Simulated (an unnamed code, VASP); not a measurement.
**One calculation of Fe2Ge, two programs**

```
Ge Fe
1.0
     4.24529    0.00000    0.00000
    -2.12265    3.67653    0.00000
     0.00000    0.00000    2.67798
Ge Fe
1 2
Direct
  0.00000 0.00000 0.00000
  0.33333 0.66667 0.50000
  0.66667 0.33333 0.50000
```

Change from the starting cell: volume scaled by 1.06.

Alike in both runs: task single point; functional PBE; k mesh 7 × 7 × 10; occupations fermi-dirac, width 0.05 eV; collinear spin, ferromagnetic start.

|  | VASP | unnamed code |
| --- | --- | --- |
| version | VASP 6.6.1 | unnamed code |
| potentials or method | VASP PAW PBE potentials, release 64 (Ge_d, Fe) | unnamed-code PAW |
| plane-wave cutoff (eV) | 520 | 420 |
| valence electrons in the cell | 30 | 46 |

|  | VASP | unnamed code | unnamed code less VASP |
| --- | --- | --- | --- |
| gap on the k mesh at the Fermi level (eV) | none | none | - |
| pressure (GPa) | -6.3 | -6.2 | +0.12 |
| largest component of the traceless stress (GPa) | 0.64 | 0.77 | +0.122 |
| net moment per atom (μB) | 1.76 | 1.76 | +0.003 |
| size of the moment on the site where the two differ most (μB) | 2.60 | 2.59 | -0.014 |

Site moments also hang on the region over which each program counts them. A gap of «none» marks a metal or a gap that the smearing closes. The two sets of potentials don't hold the same shells in valence.

Cost of the runs:

- unnamed code: 12 s of wall time on 2 threads of an Intel Xeon at 2.5 GHz (Skylake/Cascade Lake), started by `dft run input.yaml --threads 2 --pin off --max-ram 5120MiB --backend cpu --events-out ev --progress --plain --runs-dir out`.

Each time is that of a single run on a host shared with other jobs, which can slow it. A time includes anything else that the run computed. The unnamed code was a development build.
